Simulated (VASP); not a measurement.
A run of VASP 6.6.1:

File INCAR:

```
SYSTEM = ZrGeTe
ALGO     = Normal         ! electronic algorithm
EDIFF    = 1E-7           ! SCF threshold, eV
EDIFFG   = -0.005         ! ionic threshold
ENCUT    = 600            ! plane-wave cutoff, eV
GGA      = CA             ! functional
IBRION   = 2              ! ionic algorithm
ISIF     = 3              ! what is computed and relaxed
ISMEAR   = 1              ! smearing method
KPAR     = 2            
LASPH    = .TRUE.         ! aspherical terms in the spheres
LCHARG   = .FALSE.        ! write CHGCAR
LREAL    = .FALSE.        ! projectors in reciprocal space
LWAVE    = .FALSE.        ! write WAVECAR
NELM     = 80             ! most SCF steps
NSW      = 90             ! ionic steps
PREC     = Accurate       ! precision mode
SIGMA    = 0.1            ! smearing width, eV
```

The input KPOINTS:

```
k-points
0
G
  10 10 6
  0 0 0
```

File POSCAR:

```
ZrGeTe                                  
1.0
    3.8163420858      0.0000000000     -0.0000000000
    0.0000000000      3.8163420858      0.0000000000
    0.0000000000      0.0000000000      8.5107851313
  Zr              Ge              Te            
     2     2     2
Direct
     1.0000000000000000    0.5000000000000000    0.2482121611976475
     0.5000000000000000    0.0000000000000000    0.7517878388023524
     0.0000000000000000    0.0000000000000000    1.0000000000000000
     0.5000000000000000    0.5000000000000000    1.0000000000000000
     0.0000000000000000    0.5000000000000000    0.6202666927084715
     0.5000000000000000    0.0000000000000000    0.3797333072915285
```

Potentials or basis: VASP PAW LDA potentials, release 64 (Zr_sv, Ge_d, Te).

Launch:

```console
$ cat potpaw_LDA.64/Zr_sv/POTCAR potpaw_LDA.64/Ge_d/POTCAR potpaw_LDA.64/Te/POTCAR > POTCAR
$ mpirun -np 2 vasp_std > vasp.out
```

Hardware: 2 MPI ranks on Intel(R) Xeon(R) 6975P-C (Granite Rapids), with other jobs on the host.

Task: Estimate the wall time of this run.

Result: Run time: 3.1 min on 2 MPI ranks on Intel(R) Xeon(R) 6975P-C (Granite Rapids), on a shared host, peak memory 0.52 GiB a rank. Counts: scf iterations 20, k points 84, ion steps 2.
